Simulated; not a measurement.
**Stress against strain in Li**

```
CELL_PARAMETERS angstrom
1.55050 0.89518 7.58830
-1.55050 0.89518 7.58830
0.00000 -1.79036 7.58830
ATOMIC_POSITIONS crystal
Li 0.00000 0.00000 0.00000
Li 0.22200 0.22200 0.22200
Li 0.77800 0.77800 0.77800
```

Atoms are numbered in the order listed.

The cell is a measured one (Crystallography Open Database entry 9017802); the temperature and pressure of the measurement aren't taken into account, and nothing was relaxed.

The calculation used DFT, PBE, all-electron LAPW, scalar-relativistic.

Settings: a Γ-centred 12×12×12 k mesh, Fermi–Dirac smearing of 0.05 eV, basis error target 1 meV/atom, no spin polarisation.

The strain is applied along the Cartesian axes of the cell as listed (the other components stay zero). Fractional coordinates are held (clamped ions).

σ is the change of stress from the unstrained cell, whose pressure is -0.52 GPa (positive in compression); in σ tension is positive, so slopes are stress–strain coefficients at that pressure. In a metal the k mesh adds noise.

Only quantities that a quadratic follows smoothly over the whole series are listed; rougher ones are left out.

```
    εzz  σzz (GPa)  σxx (GPa)
-0.0300      -0.91      -0.12
-0.0100      -0.28      -0.04
 0.0000       0.00       0.00
 0.0100       0.26       0.05
 0.0200       0.49       0.09
 0.0300       0.72       0.14
```

Fit the series and read off the stiffness at zero strain.

Least-squares fits y = p0 + p1 x + p2 x² to the rows give σzz (GPa): p1 = 27.1, p2 = -110; σxx (GPa): p1 = 4.33, p2 = 8.3. So C33 = 27 GPa and C13 = 4 GPa, for these axes.

One run, at εzz = -0.0200, is withheld. Predict its row.

The fits give -0.59, -0.08; the run gave -0.58, -0.08.

Run times: 7 timed runs behind this (inputs of 3 atoms) needed 3.6 to 18 s of wall time each (median 4 s), on one thread of Intel Xeon 6975P-C (Granite Rapids), where recorded. Some hosts were shared with other jobs. The program was a development build.
